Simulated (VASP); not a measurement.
# SiO2 (Quartz) (P3_121) in VASP: further runs

One crystal, SiO2 (Quartz), is run at these levels: PBE+D3(BJ); tasks: relaxation of shape and atoms at fixed volume.

All numbers are computed with VASP 6.6.1; they aren't measurements. Logs are shortened: lines on timing, memory, paths and dates and some standing lists are left out, and cuts for length are marked.

## (1) Starting point

Symmetry: P3_121, No. 152, trigonal system. Conventional cell: a = 4.911 Å, b = 4.911 Å, c = 5.420 Å, α = 90.00°, β = 90.00°, γ = 120.00°. Around Si (site symmetry 2) lie 4 O at 1.62 to 1.63 Å. O (site symmetry 1) is surrounded by 2 Si at 1.62 to 1.63 Å.

## (2) Relaxation of shape and atoms at fixed volume, PBE+D3(BJ)

The input, INCAR:

```
SYSTEM = SiO2
PREC     = Accurate       ! precision mode
ENCUT    = 600            ! plane-wave cutoff, eV
EDIFF    = 1E-7           ! SCF threshold, eV
ISMEAR   = 0              ! smearing method
SIGMA    = 0.03           ! smearing width, eV
LREAL    = .FALSE.        ! projectors in reciprocal space
LASPH    = .TRUE.         ! aspherical terms in the spheres
NELM     = 80             ! most SCF steps
ALGO     = Normal         ! electronic algorithm
ISIF     = 4              ! what is computed and relaxed
LWAVE    = .FALSE.        ! write WAVECAR
LCHARG   = .FALSE.        ! write CHGCAR
GGA      = PE             ! functional
IVDW     = 12             ! dispersion correction
IBRION   = 2              ! ionic algorithm
NSW      = 40             ! ionic steps
EDIFFG   = -0.01          ! ionic threshold
KPAR     = 4
```

The input, KPOINTS:

```
regular mesh
0
G
  6 6 5
  0 0 0
```

The input, POSCAR:

```
SiO2                                    
1.0
    4.9112378293     -0.0000000000      0.0000000000
   -2.4556189146      4.2532567242      0.0000000000
   -0.0000000000      0.0000000000      5.4202814040
  Si              O             
     3     6
Direct
     0.5345285951607902    1.0000000000000000    0.3333333332999970
     0.0000000000000000    0.5345285951607902    0.6666666667000030
     0.4654714048392097    0.4654714048392097    0.0000000000000000
     0.1354781726754608    0.4101542331667137    0.8871536313824081
     0.5898457668332864    0.7253239395087471    0.2204869646824051
     0.2746760604912528    0.8645218273245392    0.5538202980824111
     0.4101542331667137    0.1354781726754608    0.1128463686175919
     0.7253239395087471    0.5898457668332864    0.7795130353175949
     0.8645218273245392    0.2746760604912528    0.4461797019175889
```

Potentials or basis: VASP PAW PBE potentials, release 64 (Si, O).

Run with:

```console
> cat potpaw_PBE.64/Si/POTCAR potpaw_PBE.64/O/POTCAR > POTCAR
> mpirun -np 4 vasp_std > vasp.out
```

OUTCAR:

```text
SYSTEM = SiO2
   PREC = Accurate
   ENCUT = 600
   EDIFF = 1E-7
   ISMEAR = 0
   LREAL = .FALSE.
   LASPH = .TRUE.
   NELM = 80
   ISIF = 4
   GGA = PE
   IVDW = 12
   IBRION = 2
   NSW = 40
   EDIFFG = -0.01
 IVDW          = 12

 ion  position               nearest neighbor table
   1  0.535  0.000  0.333-   5 1.62   9 1.62   7 1.63   6 1.63   3 3.06   3 3.06   2 3.06   2 3.06

   2  0.000  0.535  0.667-   8 1.62   6 1.62   4 1.63   9 1.63   3 3.06   3 3.06   1 3.06   1 3.06

   3  0.465  0.465  0.000-   7 1.62   4 1.62   5 1.63   8 1.63   1 3.06   1 3.06   2 3.06   2 3.06

   4  0.135  0.410  0.887-   3 1.62   2 1.63
   5  0.590  0.725  0.220-   1 1.62   3 1.63
   6  0.275  0.865  0.554-   2 1.62   1 1.63
   7  0.410  0.135  0.113-   3 1.62   1 1.63
   8  0.725  0.590  0.780-   2 1.62   3 1.63
   9  0.865  0.275  0.446-   1 1.62   2 1.63

  LATTYP: Found a hexagonal cell.
 ALAT       =     4.9112378293
 C/A-ratio  =     1.1036487322

  Lattice vectors:

 A1 = (   4.9112378293,   0.0000000000,   0.0000000000)
 A2 = (  -2.4556189146,   4.2532567242,   0.0000000000)
 A3 = (   0.0000000000,   0.0000000000,   5.4202814040)

Analysis of symmetry for initial positions (statically):
=====================================================================
 Subroutine PRICEL returns:
 Original cell was already a primitive cell.

 Routine SETGRP: Setting up the symmetry group for a
 hexagonal supercell.

 Subroutine GETGRP returns: Found  6 space group operations
 (whereof  2 operations were pure point group operations)
 out of a pool of 24 trial point group operations.

The static configuration has the point symmetry C_2 .
 The point group associated with its full space group is D_3 .

Analysis of symmetry for dynamics (positions and initial velocities):
=====================================================================
 Subroutine PRICEL returns:
 Original cell was already a primitive cell.

 Routine SETGRP: Setting up the symmetry group for a
 hexagonal supercell.

 Subroutine GETGRP returns: Found  6 space group operations
 (whereof  2 operations were pure point group operations)
 out of a pool of 24 trial point group operations.

The dynamic configuration has the point symmetry C_2 .
 The point group associated with its full space group is D_3 .

 Subroutine INISYM returns: Found  6 space group operations
 (whereof  2 operations are pure point group operations),
 and found     1 'primitive' translations

----------------------------------------------------------------------------------------

                                     Primitive cell

  volume of cell :     113.2229

  direct lattice vectors                    reciprocal lattice vectors
     4.911237829  0.000000000  0.000000000     0.203614656  0.117556976  0.000000000
    -2.455618915  4.253256724  0.000000000     0.000000000  0.235113953  0.000000000
     0.000000000  0.000000000  5.420281404     0.000000000  0.000000000  0.184492266

  length of vectors
     4.911237829  4.911237829  5.420281404     0.235113953  0.235113953  0.184492266

  position of ions in fractional coordinates (direct lattice)
     0.534528595  0.000000000  0.333333333
     0.000000000  0.534528595  0.666666667
     0.465471405  0.465471405  0.000000000
     0.135478173  0.410154233  0.887153631
     0.589845767  0.725323940  0.220486965
     0.274676060  0.864521827  0.553820298
     0.410154233  0.135478173  0.112846369
     0.725323940  0.589845767  0.779513035
     0.864521827  0.274676060  0.446179702

  ion indices of the primitive-cell ions
   primitive index   ion index
                 1           1
                 2           2
                 3           3
                 4           4
                 5           5
                 6           6
                 7           7
                 8           8
                 9           9

----------------------------------------------------------------------------------------

 KPOINTS: regular mesh

Automatic generation of k-mesh.
 Grid dimensions read from file:
 generate k-points for:    6    6    5

 Generating k-lattice:

  Cartesian coordinates                     Fractional coordinates (reciprocal lattice)
     0.033935776  0.019592829  0.000000000     0.166666667  0.000000000  0.000000000
     0.000000000  0.039185659  0.000000000     0.000000000  0.166666667  0.000000000
     0.000000000  0.000000000  0.036898453     0.000000000  0.000000000  0.200000000

  Length of vectors
     0.039185659  0.039185659  0.036898453

  Shift w.r.t. Gamma in fractional coordinates (k-lattice)
     0.000000000  0.000000000  0.000000000

 Subroutine IBZKPT returns following result:
 ===========================================

 Found     27 irreducible k-points:

 Following reciprocal coordinates:
            Coordinates               Weight
  0.000000  0.000000  0.000000      1.000000
  0.166667  0.000000  0.000000      6.000000
  0.333333  0.000000  0.000000      6.000000
  0.500000  0.000000  0.000000      3.000000
  0.166667  0.166667  0.000000      6.000000
  0.333333  0.166667  0.000000     12.000000
[... 16 lines left out ...]
  0.500000  0.000000  0.400000      6.000000
  0.166667  0.166667  0.400000     12.000000
 [... further k-points ...]
   k-points           NKPTS =     27   k-points in BZ     NKDIM =     27   number of bands    NBANDS=     29
   number of dos      NEDOS =    301   number of ions     NIONS =      9
   total plane-waves  NPLWV =  76800
   dimension x,y,z NGX =    40 NGY =   40 NGZ =   48
   dimension x,y,z NGXF=    80 NGYF=   80 NGZF=   96
   ions per type =               3   6
   NGX,Y,Z   is equivalent  to a cutoff of  13.54, 13.54, 14.72 a.u.
   NGXF,Y,Z  is equivalent  to a cutoff of  27.08, 27.08, 29.44 a.u.
 SYSTEM =  SiO2
   PREC   = accura    normal or accurate (medium, high low for compatibility)
   ISTART =      0    job   : 0-new  1-cont  2-samecut
   ICHARG =      2    charge: 1-file 2-atom 10-const
   ISPIN  =      1    spin polarized calculation?
   LNONCOLLINEAR =      F non collinear calculations
   LSORBIT =      F    spin-orbit coupling
   LASPH  =      T    aspherical Exc in radial PAW
   ENCUT  =  600.0 eV  44.10 Ry    6.64 a.u.   9.81  9.81 10.83*2*pi/ulx,y,z
   NELM   =     80;   NELMIN=  2; NELMDL= -5     # of ELM steps
   EDIFF  = 0.1E-06   stopping-criterion for ELM
   LREAL  =      F    real-space projection
   EDIFFG = -.1E-01   stopping-criterion for IOM
   NSW    =     40    number of steps for IOM
   IBRION =      2    ionic relax: 0-MD 1-quasi-New 2-CG
   NFREE  =      1    steps in history (QN), initial steepest desc. (CG)
   ISIF   =      4    stress and relaxation
   ISYM   =      2    0-nonsym 1-usesym 2-fastsym
   POTIM  = 0.5000    time-step for ionic-motion
   TEBEG  =    0.0;   TEEND  =   0.0 temperature during run
   PSTRESS=    0.0 pullay stress
   NELECT =      48.0000    total number of electrons
   NUPDOWN=      -1.0000    fix difference up-down
   EMIN   =  10.00;   EMAX   =-10.00  energy-range for DOS
   EFERMI =   0.00;   METHOD = LEGACY
   ISMEAR =     0;   SIGMA  =   0.03  broadening in eV -4-tet -1-fermi 0-gaus
   EFERMI_NEDOS =   21; number of points for ismear=-14 and -15
   IALGO  =     38    algorithm
   IMIX   =      4    mixing-type and parameters
     AMIX     =   0.40;   BMIX     =  1.00
     AMIX_MAG =   1.60;   BMIX_MAG =  1.00
  volume/ion in A,a.u.               =      12.58        84.90
  Fermi-wavevector in a.u.,A,eV,Ry     =   1.229826  2.324035 20.578441  1.512473
  Thomas-Fermi vector in A             =   2.364699
   LORBIT       =      0    0 simple, 1 ext, 2 COOP (PROOUT), +10 PAW based schemes
   GGA     = PE    functional components
   LHFCALC =     F    Hartree Fock is set to
   AEXX    =    0.0000 exact exchange contribution
   IVDW    =    12    specifies the selected vdW correction
   LEPSILON=     F    determine dielectric tensor
   LRPA    =     F    only Hartree local field effects (RPA)
 conjugate gradient relaxation of ions
 non-spin polarized calculation
 Gauss-broadening in eV      SIGMA  =   0.03
  energy-cutoff  :      600.00
  volume of cell :      113.22
 maximum number of plane-waves:      3793
 NGX is ok and might be reduce to    40
   NGX = 19   NGY = 19   NGZ = 21

 number of electron      47.9999988 magnetization

 Free energy of the ion-electron system (eV)
  ---------------------------------------------------
  ext. energy  EPLUGINS =         0.00000000
  ---------------------------------------------------
  free energy    TOTEN  =       -71.10658785 eV

  energy without entropy =      -71.10658785  energy(sigma->0) =      -71.10658785

 E-fermi :   1.2435     XC(G=0):  -9.2472

 val. band max:        1.0986916062   @ k =   0.3333   0.3333   0.0000
 cond. band min:       6.9431997157   @ k =   0.0000   0.0000   0.0000
 fundamental gap:      5.8445081094
 Fermi energy:         1.2434710595

 k-point     1 :       0.0000    0.0000    0.0000
  band No.  band energies     occupation
      1     -18.2193      2.00000
      2     -16.7191      2.00000
      3     -16.7191      2.00000
      4     -16.0700      2.00000
      5     -16.0700      2.00000
      6     -16.0643      2.00000
[... 21 lines left out ...]
     28      10.8750      0.00000
     29      10.8750      0.00000

 k-point     2 :       0.1667    0.0000    0.0000
  band No.  band energies     occupation
      1     -18.1376      2.00000
      2     -16.8047      2.00000
      3     -16.7079      2.00000
      4     -16.1115      2.00000
      5     -16.0861      2.00000
      6     -16.0573      2.00000
[... 696 lines left out ...]
 k-point    24 :       0.1667    0.1667    0.4000
  band No.  band energies     occupation
      1     -17.7572      2.00000
      2     -17.4365      2.00000
      3     -16.4506      2.00000
      4     -16.1437      2.00000
      5     -16.1029      2.00000
      6     -16.0838      2.00000
[... 21 lines left out ...]
     28      10.7914      0.00000
     29      11.1936      0.00000

 [... further k-points ...]

------------------------ aborting loop because EDIFF is reached ----------------------------------------

 Edisp (eV)   -1.28725

 E8    (eV) :    -0.4369

  FORCE on cell =-STRESS in cart. coord.  units (eV):
  Direction    XX          YY          ZZ          XY          YZ          ZX
  --------------------------------------------------------------------------------------
  -------------------------------------------------------------------------------------
  Total      -0.00020    -0.00020     0.00127    -0.00000    -0.00000     0.00000
  in kB      -0.00290    -0.00290     0.01803    -0.00000    -0.00000     0.00000
  external pressure =        0.00 kB  Pullay stress =        0.00 kB

 VOLUME and BASIS-vectors are now :
 -----------------------------------------------------------------------------
  energy-cutoff  :      600.00
  volume of cell :      113.22
      direct lattice vectors                 reciprocal lattice vectors
     4.911237829  0.000000000  0.000000000     0.203614656  0.117556976  0.000000000
    -2.455618915  4.253256724  0.000000000     0.000000000  0.235113953  0.000000000
     0.000000000  0.000000000  5.420281404     0.000000000  0.000000000  0.184492266

 POSITION                                       TOTAL-FORCE (eV/Angst)
 -----------------------------------------------------------------------------------
      2.62520      0.00000      1.80676        -0.002994      0.000000     -0.000000
     -1.31260      2.27349      3.61352         0.001497     -0.002593     -0.000000
      1.14302      1.97977      0.00000         0.001497      0.002593     -0.000000
     -0.34182      1.74449      4.80862         0.000202      0.000786      0.001957
      1.11575      3.08499      1.19510        -0.000781     -0.000218      0.001957
     -0.77394      3.67703      3.00186         0.000580     -0.000567      0.001957
      1.68168      0.57622      0.61166         0.000580      0.000567     -0.001957
      2.11380      2.50877      4.22518         0.000202     -0.000786     -0.001957
      3.57137      1.16827      2.41842        -0.000781      0.000218     -0.001957
 -----------------------------------------------------------------------------------
    total drift:                                0.000001      0.000002     -0.000000

  FREE ENERGIE OF THE ION-ELECTRON SYSTEM (eV)
  ---------------------------------------------------
  free  energy   TOTEN  =       -72.3938368969 eV

  energy  without entropy=      -72.3938368969  energy(sigma->0) =      -72.39383690

 reached required accuracy - stopping structural energy minimisation
```

Run time: 31 s. Hardware: 4 MPI ranks of Intel Xeon Platinum 8259CL at 2.50GHz (Skylake/Cascade Lake), shared host; peak memory 0.3 GiB.

What came out:

```yaml
Free_energy: -72.3938 eV
Pressure_after_relaxing: 0.0 GPa
Band_gap_on_the_k_mesh: 5.84 eV, indirect (least direct gap 6.12 eV)
Dispersion_energy_per_atom: -0.143 eV
```

Forces in eV/Å, atoms in the order of the input:
```
Si  -0.003  0.000  0.000
Si   0.001 -0.003  0.000
Si   0.001  0.003  0.000
O    0.000  0.001  0.002
O   -0.001  0.000  0.002
O    0.001 -0.001  0.002
O    0.001  0.001 -0.002
O    0.000 -0.001 -0.002
O   -0.001  0.000 -0.002
```

Final structure:
```xyz
9
Lattice="4.9112 0.0000 0.0000 -2.4556 4.2533 0.0000 0.0000 0.0000 5.4203" Properties=species:S:1:pos:R:3 pbc="T T T"
Si    2.6252    0.0000    1.8068
Si   -1.3126    2.2735    3.6135
Si    1.1430    1.9798    0.0000
O    -0.3418    1.7445    4.8086
O     1.1158    3.0850    1.1951
O    -0.7739    3.6770    3.0019
O     1.6817    0.5762    0.6117
O     2.1138    2.5088    4.2252
O     3.5714    1.1683    2.4184
```

Levels at points of the mesh, in eV from the valence-band top:
| k point | band 20 | band 21 | band 22 | band 23 | band 24 | band 25 | band 26 | band 27 | band 28 | band 29 |
| --- | --- | --- | --- | --- | --- | --- | --- | --- | --- | --- |
| (0.00, 0.00, 0.00) | -1.02 | -1.02 | -0.81 | -0.28 | -0.28 | 5.84 | 9.19 | 9.19 | 9.78 | 9.78 |
| (0.50, 0.00, 0.00) | -1.06 | -0.97 | -0.70 | -0.27 | -0.05 | 8.11 | 8.88 | 9.47 | 9.53 | 10.57 |

Caveat: the relaxation stopped at its first step, so nothing moved; an odd mesh through Γ misses points on the zone boundary, where band edges often lie.

(Continued in part 2 of 2.)
